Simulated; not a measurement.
W2C: what changed settings do

The reference input for the program (plane-wave DFT with PAW):

```yaml
crystal:
  lattice:
    - [3.070045642, 0.0, 0.0]
    - [-1.535022821, 2.6587375167, 0.0]
    - [0.0, 0.0, 4.678428]
  atoms:
    - { symbol: W, position: [0.33333333, 0.66666667, 0.746331] }
    - { symbol: W, position: [0.66666667, 0.33333333, 0.253669] }
    - { symbol: C, position: [0.0, 0.0, 0.0] }
basis:
  ecutwfc: 420
kpoints:
  mp_grid: { grid: [6, 6, 4] }
hamiltonian:
  xc: pbe
scf:
  occupations: { method: gaussian, width: 0.1 }
output:
  forces: true
  stress: true
  eigenvalues: true
```

Command:

```bash
dft run input.yaml --threads 1 --pin off --max-ram 1331MiB --backend cpu --events-out ev --progress --plain --runs-dir out
```

The run converges in 6 SCF iterations on 24 irreducible k-points: pressure -1.88 GPa, largest force 0.172 eV/Å, no gap.

These settings were drawn at random to show what each does; none of the numbers is a converged property of the crystal. Each trial's input is given as a difference from the reference's; energies are extrapolated to zero smearing where there is one, and pressure is positive in compression. Charged cells sit in a uniform background, and their pressures hang on that convention.

Question: Trial 1:

```diff
 scf:
-  occupations: { method: gaussian, width: 0.1 }
+  occupations: { method: tetrahedron_uncorrected }
```

What does the program give?

Answer: The run converges in 6 SCF iterations on 24 irreducible k-points: energy 86.4 meV per atom above the reference, pressure -0.31 GPa, largest force 0.138 eV/Å, no gap. It warns that the printed bands weren't solved further after the SCF.

Question: Trial 2 (origin moved):

```diff
 crystal:
   atoms:
-    - { symbol: W, position: [0.33333333, 0.66666667, 0.746331] }
-    - { symbol: W, position: [0.66666667, 0.33333333, 0.253669] }
-    - { symbol: C, position: [0.0, 0.0, 0.0] }
+    - { symbol: W, position: [0.7013333333, 1.0566666667, 1.735331] }
+    - { symbol: W, position: [1.0346666667, 0.7233333333, 1.242669] }
+    - { symbol: C, position: [0.368, 0.39, 0.989] }
 basis:
-  ecutwfc: 420
+  ecutwfc: 270
 kpoints:
-  mp_grid: { grid: [6, 6, 4] }
+  mp_grid: { grid: [3, 3, 2], shift: [0.5, 0.5, 0.5] }
 hamiltonian:
-  xc: pbe
+  xc: revpbe
 scf:
-  occupations: { method: gaussian, width: 0.1 }
+  occupations: { method: methfessel_paxton }
+  lower_state_search: "off"
+  eigensolver: { real_solve: false }
+  max_iter: 80
+  convergence: { dr2_threshold: "1e-8 eV" }
```

What does the program give?

Answer: The run converges in 7 SCF iterations on 6 irreducible k-points: pressure -0.71 GPa, largest force 0.744 eV/Å, no gap. It warns that the cutoff lies under the recommended one, 420 eV for these potentials; that the SCF threshold is loose for the stress; that the mesh lowers the symmetry. Forces of revPBE on these PAW sets can be off by 10 %.

Question: Trial 3:

```diff
 scf:
-  occupations: { method: gaussian, width: 0.1 }
+  occupations: { method: fixed, width: 0.1 }
+  max_iter: 100
```

What happens?

Answer: The run converges in 6 SCF iterations on 24 irreducible k-points: energy 214 meV per atom above the reference, pressure 1.98 GPa, largest force 0.334 eV/Å, no gap. It warns that bands overlap at the filling; that the bands looked metallic on the way; that the smearing width isn't read.

Question: Trial 4 (volume scaled):

```diff
 crystal:
   lattice:
-    - [3.070045642, 0.0, 0.0]
-    - [-1.535022821, 2.6587375167, 0.0]
-    - [0.0, 0.0, 4.678428]
+    - [3.4262293592, 0.0, 0.0]
+    - [-1.7131146796, 2.9672016642, 0.0]
+    - [0.0, 0.0, 5.2212146781]
 basis:
-  ecutwfc: 420
+  ecutwfc: 220
+  xc_grid: 1
 scf:
-  occupations: { method: gaussian, width: 0.1 }
+  occupations: { method: tetrahedron }
```

What happens?

Answer: The run converges in 7 SCF iterations on 24 irreducible k-points: energy 2.65 eV per atom above the reference, pressure -54.72 GPa (unreliable at so low a cutoff), largest force 1.620 eV/Å (unreliable too), no gap. It warns that the printed bands weren't solved further after the SCF; that the cutoff lies under the recommended one, 420 eV for these potentials; that forces and stress under tetrahedra may miss the energy's slope.

Question: Trial 5:

```diff
 basis:
-  ecutwfc: 420
+  ecutwfc: 60
 kpoints:
-  mp_grid: { grid: [6, 6, 4] }
+  mp_grid: { grid: [7, 3, 5], shift: [0, 0, 0.5] }
 scf:
+  max_iter: 30
+  convergence: { dr2_threshold: "1e-6 eV" }
 output:
+  band_gap: true
```

What does the program give?

Answer: The program refuses the input:

```text
Error: YAML parse error: error: line 24 column 3: unknown field `band_gap`, expected one of write_density, write_potential, write_potential_components, volumetric_format, write_bands, fatbands, populations, hubbard, elf, band_densities, bader, dos, optics, efg, charged_corrections, wannier …
```

Next try, without the unknown key:

```diff
 output:
-  band_gap: true
```

The run converges in 8 SCF iterations on 53 irreducible k-points: energy 154 eV per atom above the reference, pressure -2030 GPa (unreliable at so low a cutoff), largest force 3.151 eV/Å (unreliable too), no gap. It warns that the cutoff lies under the recommended one, 420 eV for these potentials; that the SCF threshold is loose for the forces; that the SCF threshold is loose for the stress; that the mesh lowers the symmetry.

Question: Trial 6:

```diff
 crystal:
   atoms:
-    - { symbol: W, position: [0.33333333, 0.66666667, 0.746331] }
-    - { symbol: W, position: [0.66666667, 0.33333333, 0.253669] }
+    - { symbol: W, position: [0.3333333333, 0.6666666667, 0.746331], spin: 0.1 }
+    - { symbol: W, position: [0.6666666667, 0.3333333333, 0.253669], spin: 0.1 }
+total_charge: 0.5
 scf:
-  occupations: { method: gaussian, width: 0.1 }
+  occupations: { method: gaussian }
+  lower_state_search: "off"
 output:
+  populations: true
+magnetization:
+  spin_polarized: true
```

How does this run end?

Answer: The run converges in 14 SCF iterations on 24 irreducible k-points: pressure 7.99 GPa (with the neutralising background of the charged cell), no gap, cell moment 0.00 μB. It warns that the starting moments were lost.

Question: Trial 7:

```diff
 basis:
-  ecutwfc: 420
+  ecutwfc: "33 Ry"
 hamiltonian:
+  dispersion: d4
```

How does this run end?

Answer: The run converges in 6 SCF iterations on 24 irreducible k-points: pressure -8.29 GPa, largest force 0.160 eV/Å, no gap.

Question: Trial 8:

```diff
 crystal:
   atoms:
-    - { symbol: W, position: [0.33333333, 0.66666667, 0.746331] }
-    - { symbol: W, position: [0.66666667, 0.33333333, 0.253669] }
-    - { symbol: C, position: [0.0, 0.0, 0.0] }
+    - { symbol: W, position: [0.3332155194, 0.6730941125, 0.7465473228] }
+    - { symbol: W, position: [0.579963387, 0.2907018382, 0.2635308514] }
+    - { symbol: C, position: [0.0164253701, -0.0109460177, 0.015542579] }
 basis:
-  ecutwfc: 420
+  ecutwfc: 30
 scf:
+  max_iter: 58
```

What does the program give?

Answer: The program refuses the input:

```text
Error: inconsistent input (basis.ecutwfc, kpoints): the smallest per-k basis holds n_pw = 12 plane waves (k-point 9, counted from 0 among those solved) but the deck needs at least 17 band(s) per channel, and no run solves more bands than the smallest per-k basis has plane waves …
```

Next try, with these keys changed back:

```diff
 basis:
-  ecutwfc: 30
+  ecutwfc: 420
```

The run converges in 6 SCF iterations on 76 irreducible k-points: energy 177 meV per atom above the reference, pressure 3.74 GPa, largest force 4.150 eV/Å, no gap.

Wall time of the runs with 3 atoms in the input, where recorded: revPBE single point, 1.4 s; PBE single point (7 runs), 1.7 to 7.4 s each; PBE+D4 single point, 3.2 s. They ran on one thread (processor not recorded). Each time covers all that its run computed. The program was a development build.
